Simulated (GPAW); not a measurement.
The system is AlNi.

```
Ni Al
1.0
     1.93869   -1.95319    0.00000
     1.93869    1.95319    0.00000
     0.00000    0.00000    3.09943
Ni Al
1 1
Direct
  0.50000 0.50000 0.50000
  0.00000 0.00000 0.00000
```

The cell comes from a database or a generator and needn't be the stable form of this composition.

| Quantity | Value |
| --- | --- |
| Program | GPAW 26.7.0 |
| Task | relaxation of cell and atoms |
| Functional | PBEsol |
| Dispersion | D4 |
| Potentials or basis | PAW data sets generated in the run's folder for this functional |
| Cutoff | 600 eV |
| Basis | pw |
| k mesh | 6 × 6 × 6 |
| Occupations | fermi-dirac, width 0.05 eV |
| Spin | collinear spin, ferromagnetic start |
| Starting moments | [1.0, 0.0] μB |

At the start: pressure -1.7 GPa; volume 11.74 Å³/atom.

Task: Where does the relaxation end?

Result: Over 9 steps the energy falls by 6.8 meV/atom and the volume is 11.63 Å³/atom (-0.9 %); space group P4/mmm (No. 123, to 0.05 Å); moment 0.00 μB per cell.

Step by step:
```tsv
step	energy change (eV)	largest force (eV/Å)	pressure (GPa)	volume (Å³)
1	0.0000	0.0000	-1.74	23.47
2	-0.0016	0.0000	-1.27	23.41
3	-0.0070	0.0000	1.57	23.04
4	-0.0083	0.0000	1.75	23.02
5	-0.0123	0.0000	1.30	23.07
6	-0.0132	0.0000	0.51	23.17
7	-0.0134	0.0000	-0.11	23.25
8	-0.0135	0.0000	-0.17	23.26
9	-0.0135	0.0000	-0.15	23.25
```

Final structure:
```
CELL_PARAMETERS angstrom
1.97190 -1.97099 0.00000
1.97190 1.97099 0.00000
0.00000 0.00000 2.99134
ATOMIC_POSITIONS crystal
Ni 0.50000 0.50000 0.50000
Al 0.00000 0.00000 0.00000
```

Caveat: the k mesh is coarse (spacing up to 0.38 Å⁻¹), so the values aren't converged; each step starts from the last one's moments, so a moment once lost doesn't come back; the stock nickel data set gives pressures a few GPa off other programs; the real-space grid changes only in steps as the cell moves; pairwise dispersion overbinds metals, which lowers pressure and volume.

Cost: the PBEsol+D4 cell relaxation behind this (2 atoms in its input) took 3.2 min of wall time on one thread of Arm Neoverse V2. The host was shared with other jobs, which can slow a run.
